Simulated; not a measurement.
# BaO: properties at the relaxed cell

This session takes BaO and sets out to repeat the electronic structure at other levels of theory.

Program: the unnamed code. Level of theory: DFT PBE, scalar-relativistic, plane waves, PAW. These are calculated values, not measurements.

3 further runs of the same task are left out: 1 that didn't finish, 2 set aside as unsound or not needed.

### 1 The system as given

Symmetry: P6_3/mmc, No. 194, hexagonal system. Conventional cell: a = 3.813 Å, b = 3.813 Å, c = 6.643 Å, α = 90.00°, β = 90.00°, γ = 120.00°. Ba (site symmetry -6m2) has 6 O at 2.76 Å as nearest neighbours. Around O (site symmetry -3m) lie 6 Ba at 2.76 Å.

As a file:

```xyz
4
Lattice="3.8129 0.0000 0.0000 -1.9065 3.3021 0.0000 0.0000 0.0000 6.6434" Properties=species:S:1:pos:R:3 pbc="T T T"
Ba    0.0000    2.2014    1.6608
Ba    1.9065    1.1007    4.9825
O     0.0000    0.0000    3.3217
O     0.0000    0.0000    0.0000
```

It goes back to an entry of the Materials Project, which need not be the stable form.

This cell was relaxed beforehand with the same method: volume 20.91 Å³/atom, gap on the mesh 2.52 eV.

### 2 Level of theory: HSE06

The input, input.yaml:

```yaml
crystal:
  lattice:
    - [3.8129156129, 0.0, 0.0]
    - [-1.9064578065, 3.3020817833, 0.0]
    - [0.0, 0.0, 6.6433548311]
  atoms:
    - { symbol: Ba, position: [0.3333333333, 0.6666666667, 0.25] }
    - { symbol: Ba, position: [0.6666666667, 0.3333333333, 0.75] }
    - { symbol: O, position: [0.0, 0.0, 0.5] }
    - { symbol: O, position: [0.0, 0.0, 0.0] }
basis:
  ecutwfc: 420
kpoints:
  mp_grid: { grid: [6, 6, 4] }
  band_path:
    path:
      - [[0.0, 0.0, 0.0], [0.5, 0.0, 0.0], [0.33333333, 0.33333333, 0.0], [0.0, 0.0, 0.0], [0.0, 0.0, 0.5], [0.5, 0.0, 0.5], [0.33333333, 0.33333333, 0.5], [0.0, 0.0, 0.5]]
      - [[0.5, 0.0, 0.5], [0.5, 0.0, 0.0]]
      - [[0.33333333, 0.33333333, 0.5], [0.33333333, 0.33333333, 0.0]]
    npoints: 4
hamiltonian:
  xc: hse06
scf:
  occupations: { method: gaussian, width: 0.02 }
output:
  forces: true
  stress: true
  eigenvalues: true
  populations: true
  dos: { projected: true, de: 0.02 }
  bader: false
  write_density: true
  write_potential: true
  elf: true
  volumetric_format: npy
```

Launch:

```sh
$ dft run input.yaml --threads 2 --pin off --max-ram 5120MiB --backend cpu --events-out ev --progress --plain --runs-dir out
```

What it wrote:

```text
Warning: output.stress: scf.convergence.dr2_threshold = 1e-7 eV (the SCF's general default) is looser than the 4e-10 eV advised for a printed stress (1e-10 eV for each atom of the cell: 4). What an SCF threshold leaves in a stress goes as its square root, and in the free energy as the threshold itself, and one threshold admits the most on a small cell: of the crystals measured, under no hybrid functional and no lock of the moments, on runs that ended without the residual-converged pass, on stresses that held no estimate of that error, the worst erred by over 100 MPa in a component at 1e-7 eV an atom and by under 5 at 1e-10. Set scf.convergence.dr2_threshold to 4e-10 eV or tighter. The threshold is an SCF's pass mark: one that does not reach it within its budget of iterations ends unconverged, or closes short of it on a stop that the run arms, and scf.convergence.dr2_threshold's page says what that costs each kind of run
Warning: output.stress: scf.exx.energy_threshold = 1e-6 eV is looser than the 4e-8 eV advised for a stress under a hybrid functional (1e-8 eV for each atom of the cell: 4). Every SCF of the exchange loop can meet its threshold on dr2 while the loop round them stops early: no threshold on dr2 bounds what that leaves in the stress. Set scf.exx.energy_threshold to 4e-8 eV or tighter. The threshold is the loop's pass mark: a loop that does not reach it within its budget of cycles ends unconverged, and scf.exx.energy_threshold's page has the law
Warning: RAYON_NUM_THREADS=2 ignored (pool sized by the plan → 2); use --threads N
Engine: dft, aarch64-unknown-linux-gnu
Pseudopotentials: kind: paw
Pseudopotential: Ba, paw, valence charge 10, recommended cutoff 420 eV (normal), Ba.paw
Pseudopotential: O, paw, valence charge 6, recommended cutoff 420 eV (normal), O.paw
Functional definition: HSE06
  parameter a = 0.25
  parameter omega = 0.11/bohr
  exchange = pbe_x - a*pbe_x_sr(omega) + a*exact_x_sr(omega)
  correlation = pbe_c
Crystal: 4 atoms, lattice volume = 83.644 Å³
Basis set: ecut = 420 eV, 1631 PW (Γ), exchange–correlation on 54×54×90 points (8 copies of the dense FFT grid, shifted against one another)
Bands: 20, of which v1, the nominal top of the filled ones, is band 16 counted from 1 (15 counted from 0)
Symmetry: 24 space group operations
Space group: P63/mmc (ITA 194), of the structure as read, at distance tolerance 4.4e-5 Å
k-points: 21 of 144
Non-local potential: Ba, projectors of the file, l = 0: 3, l = 1: 2, l = 2: 2, l = 3: 2
Non-local potential: O, projectors of the file, l = 0: 2, l = 1: 2, l = 2: 1
PAW form: soft (Blöchl's): semilocal exchange-correlation on the pseudo side does not see the compensation charge
PAW frozen core: Ba, regenerated for the run's functional, and the local potential with it (the file was generated under x = pbe(κ = 0.804, μ = 0.2195149727645171), c = pbe(β = 0.06672455060314922))
PAW frozen core: O, regenerated for the run's functional, and the local potential with it (the file was generated under x = pbe(κ = 0.804, μ = 0.2195149727645171), c = pbe(β = 0.06672455060314922))
PAW one-centre angular grid: Ba, 194 points (default); XC on 64 Gauss nodes
PAW one-centre angular grid: O, 110 points (default); XC on 96 Gauss nodes
Initial density: superposition of atomic densities (neutral atoms: chi_scale 0, normalization atom), corrected by the library's trained network
Initial wavefunctions: pseudopotential atomic-orbital guess
Functional: x = pbe(κ = 0.804, μ = 0.2195149727645171), c = pbe(β = 0.06672455060314922), warm-up for x = pbe(κ = 0.804, μ = 0.2195149727645171) + 0.25 (exact − pbe) at short range (hse, ω = 0.20786987370883472 Å⁻¹), c = pbe(β = 0.06672455060314922); HSE06 as pw.x's `hse` composes it (authors' and Libxc's form: `xc: wpbeh`)
SCF iter   1: F=—  HF=-13038.999136 eV  |F-HF|=—  |Δ(HF+E_count)|=         —  Δρ=2.94e-3  dr2=4.80e-3  ethr=1.77e-3  ⟨swp⟩=15.3  Hψ=2642  notcnv=0
preconditioner: auto → none  [insulator: Δε(μ)=2.521 eV  Ē_g=11.983 eV  σ=0.020 eV  W_gap=1.00  n_scr=22 (ndim 8)  ℏωp=21.5 eV  f_vac=0.000  D(μ)=0.00/eV (n_scr^D=0)]
SCF iter   2: F=—  HF=-13039.003206 eV  |F-HF|=—  |Δ(HF+E_count)|=   4.07e-3  Δρ=1.44e-3  dr2=1.12e-3  ethr=1.50e-5  ⟨swp⟩=6.8  Hψ=1689  notcnv=0  defer=8
iter 3 solved again at ethr=2.78e-7 eV; its pass at ethr=3.49e-6 eV (dr2=8.89e-5 eV) is discarded
SCF iter   3: F=-13039.003327 eV  HF=-13039.003222 eV  |F-HF|=1.05e-4  |Δ(HF+E_count)|=   1.56e-5  Δρ=5.54e-4  dr2=8.04e-5  ethr=2.78e-7  ⟨swp⟩=4.6  Hψ=2040  notcnv=0  defer=4
eigensolver tolerance schedule: the retry pair's looser diagonalisation over-reported the residual by 0.11 of it (diagonalisation noise at 0.12 of the residual, at the tolerance the schedule requests for it); recorded, not acted on — ethr = c·dr2/N_el stays at c = 1.0e-1
SCF 1 stopped early in 3 iterations: F = -13039.003327 eV  dr2 = 8.04e-5
Initial density: handed on by an earlier stage of this run
Initial wavefunctions: those handed on with the density
Functional: x = pbe(κ = 0.804, μ = 0.2195149727645171) + 0.25 (exact − pbe) at short range (hse, ω = 0.20786987370883472 Å⁻¹), c = pbe(β = 0.06672455060314922); HSE06 as pw.x's `hse` composes it (authors' and Libxc's form: `xc: wpbeh`)
Exchange kernel: α = 0.2500, screened, ω = 0.2079 Å⁻¹, Wigner–Seitz truncation, v(0) = 1046.6221 eV·Å³, q-mesh 6×6×4, nearest image of the exchange supercell L = 22.88 Å, pair-density grid 18×18×32, without the augmentation charges, whose exchange is taken in its separable form by FFT convolution over the k-point mesh (sized by the pseudopotential files, 24×24×45 at the most), smooth part of the exact exchange by density-matrix convolution
Frozen-core exchange: fock
SCF iter   1: F=—  HF=-13048.141843 eV  |F-HF|=—  |Δ(HF+E_count)|=         —  Δρ=8.18e-3  dr2=1.09e-1  ethr=2.51e-6  ⟨swp⟩=10.0  Hψ=2543  notcnv=0
preconditioner: auto → none  [insulator: Δε(μ)=4.005 eV  Ē_g=13.893 eV  σ=0.020 eV  W_gap=1.00  n_scr=22 (ndim 8)  ℏωp=21.5 eV  f_vac=0.000  D(μ)=0.00/eV (n_scr^D=0)]
SCF iter   2: F=—  HF=-13048.124566 eV  |F-HF|=—  |Δ(HF+E_count)|=   1.73e-2  Δρ=9.89e-3  dr2=6.25e-2  ethr=2.51e-6  ⟨swp⟩=8.0  Hψ=2224  notcnv=0  defer=5
SCF iter   3: F=—  HF=-13048.111273 eV  |F-HF|=—  |Δ(HF+E_count)|=   1.33e-2  Δρ=2.08e-3  dr2=4.37e-3  ethr=2.51e-6  ⟨swp⟩=6.0  Hψ=1714  notcnv=0
SCF iter   4: F=—  HF=-13048.123086 eV  |F-HF|=—  |Δ(HF+E_count)|=   1.18e-2  Δρ=1.09e-3  dr2=1.75e-3  ethr=2.51e-6  ⟨swp⟩=5.0  Hψ=1499  notcnv=0
SCF iter   5: F=—  HF=-13048.122626 eV  |F-HF|=—  |Δ(HF+E_count)|=   4.60e-4  Δρ=1.54e-4  dr2=3.22e-5  ethr=2.51e-6  ⟨swp⟩=3.1  Hψ=911  notcnv=0
SCF iter   6: F=-13048.122770 eV  HF=-13048.122772 eV  |F-HF|=2.61e-6  |Δ(HF+E_count)|=   1.46e-4  Δρ=8.60e-5  dr2=4.96e-6  ethr=6.62e-8  ⟨swp⟩=4.3  Hψ=1414  notcnv=0
SCF 2 stopped early in 6 iterations: F = -13048.122770 eV  dr2 = 4.96e-6
hybrid outer 1: dexx = +1.384e-2 eV, tail = 3.21e-5 eV
Exchange kernel: α = 0.2500, screened, ω = 0.2079 Å⁻¹, Wigner–Seitz truncation, v(0) = 1046.6221 eV·Å³, q-mesh 6×6×4, nearest image of the exchange supercell L = 22.88 Å, pair-density grid 18×18×32, without the augmentation charges, whose exchange is taken in its separable form by FFT convolution over the k-point mesh (sized by the pseudopotential files, 24×24×45 at the most), smooth part of the exact exchange by density-matrix convolution
Frozen-core exchange: fock
SCF iter   1: F=—  HF=-13048.122602 eV  |F-HF|=—  |Δ(HF+E_count)|=         —  Δρ=5.28e-5  dr2=2.61e-6  ethr=5.01e-7  ⟨swp⟩=6.1  Hψ=1059  notcnv=0
preconditioner: auto → none  [insulator: Δε(μ)=3.788 eV  Ē_g=13.826 eV  σ=0.020 eV  W_gap=1.00  n_scr=22 (ndim 8)  ℏωp=21.5 eV  f_vac=0.006  D(μ)=0.00/eV (n_scr^D=0)]
SCF iter   2: F=—  HF=-13048.122603 eV  |F-HF|=—  |Δ(HF+E_count)|=   1.02e-6  Δρ=2.35e-5  dr2=5.25e-7  ethr=7.43e-9  ⟨swp⟩=4.9  Hψ=1425  notcnv=0
SCF iter   3: F=—  HF=-13048.122601 eV  |F-HF|=—  |Δ(HF+E_count)|=   1.93e-6  Δρ=1.26e-5  dr2=2.00e-7  ethr=1.51e-9  ⟨swp⟩=3.6  Hψ=987  notcnv=0  defer=4
SCF iter   4: F=-13048.122601 eV  HF=-13048.122601 eV  |F-HF|=8.37e-10  |Δ(HF+E_count)|=   6.11e-8  Δρ=1.21e-6  dr2=7.70e-9  ethr=6.01e-10  ⟨swp⟩=4.3  Hψ=1056  notcnv=0  defer=18
SCF 3 converged in 4 iterations: F = -13048.122601 eV  dr2 = 7.70e-9
  Residual-converged pass: ⟨swp⟩=4.4  Hψ=1362  notcnv=0  max |occ|·‖R‖ = 2.3e-6 eV (tolerance 2.4e-6 eV)  dr2=9.32e-9  dr2_onsite=1.56e-10  max |Δocc| = 0.0e0
hybrid outer 2: dexx = +4.666e-7 eV, tail = 2.11e-8 eV, Δε = 1.85e-3 eV (about 7.57e-5 eV left of the loop's levels)
NSCF: frozen V_eff on 39 k-points
```

Wall time 9.4 min (2 threads of Arm Neoverse V1, shared host).

It was stopped at the time limit.

### 3 Level of theory: HSE06

input.yaml: that of step 2 with these lines changed.

```diff
@@ -14,8 +14,2 @@
   mp_grid: { grid: [6, 6, 4] }
-  band_path:
-    path:
-      - [[0.0, 0.0, 0.0], [0.5, 0.0, 0.0], [0.33333333, 0.33333333, 0.0], [0.0, 0.0, 0.0], [0.0, 0.0, 0.5], [0.5, 0.0, 0.5], [0.33333333, 0.33333333, 0.5], [0.0, 0.0, 0.5]]
-      - [[0.5, 0.0, 0.5], [0.5, 0.0, 0.0]]
-      - [[0.33333333, 0.33333333, 0.5], [0.33333333, 0.33333333, 0.0]]
-    npoints: 4
 hamiltonian:
```

Launch:

```sh
$ dft run input.yaml --threads 2 --pin off --max-ram 5120MiB --backend cpu --events-out ev --progress --plain --runs-dir out
```

What it wrote (excerpt; [...] marks lines left out):

```text
Warning: output.stress: scf.convergence.dr2_threshold = 1e-7 eV (the SCF's general default) is looser than the 4e-10 eV advised for a printed stress (1e-10 eV for each atom of the cell: 4). What an SCF threshold leaves in a stress goes as its square root, and in the free energy as the [...]
Warning: output.stress: scf.exx.energy_threshold = 1e-6 eV is looser than the 4e-8 eV advised for a stress under a hybrid functional (1e-8 eV for each atom of the cell: 4). Every SCF of the exchange loop can meet its threshold on dr2 while the loop round them stops early: no threshold on [...]
Warning: RAYON_NUM_THREADS=2 ignored (pool sized by the plan → 2); use --threads N
[...]
Pseudopotentials: kind: paw
Pseudopotential: Ba, paw, valence charge 10, recommended cutoff 420 eV (normal), Ba.paw
Pseudopotential: O, paw, valence charge 6, recommended cutoff 420 eV (normal), O.paw
Functional definition: HSE06
[...]
Crystal: 4 atoms, lattice volume = 83.644 Å³
Basis set: ecut = 420 eV, 1631 PW (Γ), exchange–correlation on 54×54×90 points (8 copies of the dense FFT grid, shifted against one another)
[...]
Stability not checked: this state was not tested for a lower state beside it, because the functional holds exact exchange (a hybrid, or Hartree-Fock), whose exchange loop this test does not read (fock_operator; see scf.lower_state_search)
Free energy (F): -13048.122603 eV
Frozen-core exchange: fock
[...]
E sigma→0 (E₀):  -13048.122603 eV
Fermi energy:    9.767125 eV
[...]
--- Forces (eV/Å), atoms counted from 1 ---
  atom   1  Ba     0.00000000    -0.00000000    -0.00000000
  atom   2  Ba     0.00000000     0.00000000     0.00000000
  atom   3  O     -0.00000000    -0.00000000     0.00000000
  atom   4  O     -0.00000000     0.00000000    -0.00000000
[...]
--- Stress (GPa, compression-positive) ---
       -1.630949       0.000000      -0.000000
        0.000000      -1.630949      -0.000000
       -0.000000      -0.000000      -1.721624
  P = ⅓ Tr σ = -1.6612 GPa (-16.612 kbar)
--- Band table (eV; the first three rows and the last of 21) ---
  k-point 0: bands = ["-19.5229", "-19.2693", "-9.4070", "-8.6926", "-2.9784", "-2.9360", "-2.9217", "-2.9217", "-2.8499", "-2.8499", "5.6882", "6.8542", "6.8542", "6.9076", "6.9076", "7.8721", "12.3882", "13.0632", "13.4594", "14.5377"]
[...]
--- Löwdin populations: 4 sites ---
  site symbol       q [e]
     0     Ba      8.2624
     1     Ba      8.2624
     2      O      7.3822
     3      O      7.3822
  spilling = 0.022212 (of n_electrons = 32.000000)
```

Run time: 47 s. Hardware: 2 threads of Arm Neoverse V1, shared host; peak memory 1.9 GiB.

Per atom:

```csv
atom,Löwdin electrons
Ba1,8.26
Ba2,8.26
O3,7.38
O4,7.38
```

The Löwdin counts miss 0.71 of the 32 electrons, which the atomic orbitals do not span, so they are no charges.

Density in a lattice plane of the grid's cell (edges 3.81 and 6.64 Å, at 0.000 of the third edge), which holds O.

Ten even steps from '0' (0.04 e/Å³) to '9' (7.52 e/Å³):
```
65200000000025
21000000000001
00000000000000
00000000000000
00000000000000
00000000000000
00000000000000
21000000000001
65200000000025
97300000000037
65200000000025
21000000000001
00000000000000
00000000000000
00000000000000
00000000000000
00000000000000
21000000000001
65200000000025
97300000000037
```
Columns run along the first of these edges and rows up along the second, over one cell in 14 and 20 even steps from the bottom left corner. Atoms in the plane (fractional): O at (0.00, 0.50), O at (0.00, 0.00).

ELF in the same plane.

Ten even steps from '0' (0.02) to '9' (0.88):
```
78984100014898
99851012101589
76410257520146
21002689862001
00003799973000
21002689862001
76410257520146
99851012101589
78984100014898
26986200026896
78984100014898
99851012101589
76410257520146
21002689862001
00003799973000
21002689862001
76410257520146
99851012101589
78984100014898
26986200026896
```
Columns run along the first of these edges and rows up along the second, over one cell in 14 and 20 even steps from the bottom left corner. Atoms in the plane (fractional): O at (0.00, 0.50), O at (0.00, 0.00).

Both are smooth fields of the valence electrons: close to the nuclei they are not physical.

The highest ELF values outside the cores: 0.83 in the shell around O, 0.6 Å from O.

(Part 1 of 2 ends here.)
